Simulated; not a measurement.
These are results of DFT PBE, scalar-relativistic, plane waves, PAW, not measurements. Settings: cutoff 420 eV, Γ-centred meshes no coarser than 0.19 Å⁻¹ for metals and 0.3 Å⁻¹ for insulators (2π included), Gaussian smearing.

Temperature and zero-point effects are left out. Only the structures computed here compete, so a lower one can exist. For metals, differences of a few meV/atom aren't resolved. No run is spin-polarised.

3 distinct structures were compared, and 2 of them are shown here.

(1) Which of these relaxed structures of KCNO is the lowest in energy?
A.

```cif
data_structure
_symmetry_space_group_name_H-M 'Ima2'
_symmetry_Int_Tables_number 46
_cell_length_a 7.1841
_cell_length_b 6.1342
_cell_length_c 6.2197
_cell_angle_alpha 90.000
_cell_angle_beta 90.000
_cell_angle_gamma 90.000
_cell_volume 274.10
loop_
_atom_site_label
_atom_site_type_symbol
_atom_site_symmetry_multiplicity
_atom_site_Wyckoff_symbol
_atom_site_fract_x
_atom_site_fract_y
_atom_site_fract_z
_atom_site_occupancy
K1 K 4 a 0.00000 0.00000 0.25715 1
C1 C 4 b 0.25000 0.49621 0.24680 1
N1 N 4 b 0.25000 0.35911 0.11006 1
O1 O 4 b 0.75000 0.13782 0.88599 1
```

B.

```cif
data_structure
_symmetry_space_group_name_H-M 'Fmmm'
_symmetry_Int_Tables_number 69
_cell_length_a 7.1820
_cell_length_b 8.4581
_cell_length_c 8.7982
_cell_angle_alpha 90.000
_cell_angle_beta 90.000
_cell_angle_gamma 90.000
_cell_volume 534.46
loop_
_atom_site_label
_atom_site_type_symbol
_atom_site_symmetry_multiplicity
_atom_site_Wyckoff_symbol
_atom_site_fract_x
_atom_site_fract_y
_atom_site_fract_z
_atom_site_occupancy
K1 K 8 f 0.75000 0.75000 0.25000 1
C1 C 4 a 0.00000 0.00000 0.00000 1
C2 C 4 b 0.50000 0.00000 0.00000 1
N1 N 8 i 0.00000 0.00000 0.35817 1
O1 O 8 h 0.50000 0.36173 0.00000 1
```

Results:

(1) A. The Ima2 (No. 46) one; the other lies 229 meV/atom higher.

Wall time of the runs, where recorded: PBE relaxation (2 runs, 2 atoms), 25 to 87 s each; PBE cell relaxation (6 runs, 2 to 8 atoms), 36 s to 2.9 min each. They ran on one thread of Arm Neoverse V1 (where recorded). Launch command of the longest: `dft run input.yaml --threads 1 --pin off --max-ram 2560MiB --backend cpu --events-out ev --progress --plain --runs-dir out`. The times give a sense of scale, and aren't a controlled comparison. Some hosts were shared, and the program was a development build.
